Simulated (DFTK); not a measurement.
**TiPt under changes of volume**

One of the cells (16.261 Å³/atom); the others are scaled copies at fixed shape and fractional positions:

```
Pt Ti
1.0
     3.19200    0.00000    0.00000
     0.00000    3.19200    0.00000
     0.00000    0.00000    3.19200
Pt Ti
1 1
Direct
  0.00000 0.00000 0.00000
  0.50000 0.50000 0.50000
```

* Program: DFTK 0.8.2
* Functional: PBE
* Potentials or basis: dojo.nc.sr.pbe.v0_4_1.standard.upf (PBE)
* Cutoff: 1143 eV
* k mesh: 8 × 8 × 8
* Occupations: fermi-dirac, width 0.05 eV
* Spin: no spin polarisation

| volume (Å³/atom) | energy over the lowest point (meV/atom) | pressure (GPa) |
| --- | --- | --- |
| 15.286 | ? | ? |
| 15.611 | 7.27 | 5.7 |
| 15.936 | 0.00 | 1.5 |
| 16.261 | 0.62 | -2.1 |
| 16.587 | 8.29 | -5.4 |
| 16.912 | 22.26 | -8.3 |
| 17.237 | 41.83 | -10.9 |

**Question.** What does the run at 15.286 Å³/atom give?

**Answer.** Energy over the lowest point 23.36 meV/atom; pressure 10.2 GPa.

Worked out: A Birch-Murnaghan fit of order 3 (a polynomial in V^(-2/3)) to the other rows has its minimum at 16.07 Å³/atom with B0 = V·E''(V) = 183 GPa and B' = 4.6. It gives 23.36 meV/atom at 15.286 Å³/atom, against the run's 23.36, and -dE/dV = 10.3 GPa, against 10.2.

Energies are extrapolated to zero smearing.

Run times: 7 timed runs behind this (PBE single point; inputs of 2 atoms) took 54 to 63 s of wall time each (median 57 s), on one thread of AMD EPYC 9R14 (Zen 4). Launch command: `julia --threads=1 run.jl`. The hosts were shared, so the times are rough.
